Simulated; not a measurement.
# CaFe2As2 (Fmmm): equation of state

The task here is to estimate one member of a computed series from the others.

Computed with an electronic-structure code (DFT PBE, scalar-relativistic, plane waves, PAW, unless a step's input says otherwise).

These runs use a low cutoff (300 eV) and a coarse mesh on purpose, to show what cheap settings give: their numbers aren't properties of the material.

## The structure to begin with

It takes space group Fmmm (No. 69, orthorhombic). Conventional cell: a = 5.453 Å, b = 5.576 Å, c = 11.534 Å, α = 90.00°, β = 90.00°, γ = 90.00°. Around Ca (site symmetry mmm) lie 8 As at 3.14 to 3.19 Å and 8 Fe at 3.48 Å. Fe (site symmetry 222) is surrounded by 4 As at 2.36 Å. Around As (site symmetry mm2) lie 4 Fe at 2.36 Å and 4 Ca at 3.14 to 3.19 Å.

Structure file:

```
Ca Fe As
1.0
     0.00000    2.78811    5.76685
     0.00000    2.78811   -5.76685
    -5.45309    0.00000    0.00000
Ca Fe As
2 4 4
Direct
  0.00000 0.00000 0.50000
  0.50000 0.50000 0.00000
  0.50000 0.00000 0.75000
  0.50000 0.00000 0.25000
  0.00000 0.50000 0.25000
  0.00000 0.50000 0.75000
  0.36584 0.63416 0.50000
  0.63416 0.36584 0.50000
  0.86584 0.13416 0.00000
  0.13416 0.86584 0.00000
```

An earlier run at PBE left this cell at 17.536 Å³/atom and -0.01 GPa (4×4×4 mesh). The large moments point both ways and cancel.

Volume factors to run: 0.980, 1.020, 0.960, 1.040.

Set-up of the first run:

input.yaml

```yaml
crystal:
  lattice:
    - [0.0, 2.7693970811, 5.728146804]
    - [0.0, 2.7693970811, -5.728146804]
    - [-5.4164922011, 0.0, 0.0]
  atoms:
    - { symbol: Ca, position: [1.0, 0.0, -0.5] }
    - { symbol: Fe, position: [0.5, 0.0, -0.25], spin: 2.04 }
    - { symbol: Fe, position: [1.5, 0.0, -0.75], spin: 2.04 }
    - { symbol: As, position: [1.3658430849, -0.3658431259, -0.5] }
    - { symbol: As, position: [0.6341569151, 0.3658431259, -0.5] }
    - { symbol: Ca, position: [1.5, 0.5, 0.0] }
    - { symbol: Fe, position: [1.0, 0.5, 0.25], spin: -2.04 }
    - { symbol: Fe, position: [2.0, 0.5, -0.25], spin: -2.04 }
    - { symbol: As, position: [1.8658431259, 0.1341569151, 0.0] }
    - { symbol: As, position: [1.1341568741, 0.8658430849, 0.0] }
basis:
  ecutwfc: 300
  ecutrho_ratio: 4
kpoints:
  mp_grid: { grid: [4, 4, 4] }
hamiltonian:
  xc: pbe
scf:
  occupations: { method: gaussian, width: 0.05 }
output:
  forces: true
  stress: true
  eigenvalues: true
  populations: true
magnetization:
  spin_polarized: true
relax:
  f_tol: 0.01
  max_steps: 40
  cell: { stress_tol: 0.1, fix: [volume] }
```

Run with:

```sh
$ dft run input.yaml --threads 2 --pin off --max-ram 5120MiB --backend cpu --events-out ev --progress --plain --runs-dir out
```

Among the steps run: Scaling the volume by 0.980; At 1.020 of the relaxed volume; Scaling the volume by 0.960; Scaling the volume by 1.040.

One table of the session follows, with a row left open; its other results are not shown here.

It belongs to the step «Energy and pressure against volume». 

| volume (Å³/atom) | energy (meV/atom) | pressure (GPa) | moment of atom 2 (μB) |
| --- | --- | --- | --- |
| 16.834 | 5.03 | 2.78 | 1.70 |
| 17.185 | 2.18 | 1.31 | 1.77 |
| 17.536 | 0.00 | -0.01 | 1.85 |
| 17.886 | ? | ? | ? |
| 18.237 | 5.63 | -2.00 | 1.99 |

Q: Estimate the row for volume (Å³/atom) = 17.886 from the others.

Worked estimate for «energy (meV/atom)». A straight line through the neighbours (17.536, 0.00) and (18.237, 5.63) gives 0.00 + (5.63 − 0.00) × (17.886 − 17.536) / (18.237 − 17.536) = 2.81; a parabola fitted to 3 rows on both sides gives 1.15.

As computed: energy (meV/atom): 1.87; pressure (GPa): -1.06; moment of atom 2 (μB): 1.93. In «energy (meV/atom)» the line misses by +0.94 and the parabola by -0.72.

Limits of these values: Warnings in the runs' records: cutoff below recommended, anti translation declined, stability check not made.

Time and hardware: 5 of the runs behind this (inputs of 10 atoms) needed 1.8 to 7.5 min of wall time each (median 4.4 min), on 2 threads of Arm Neoverse V1. The hosts were shared, and the program was a development build.
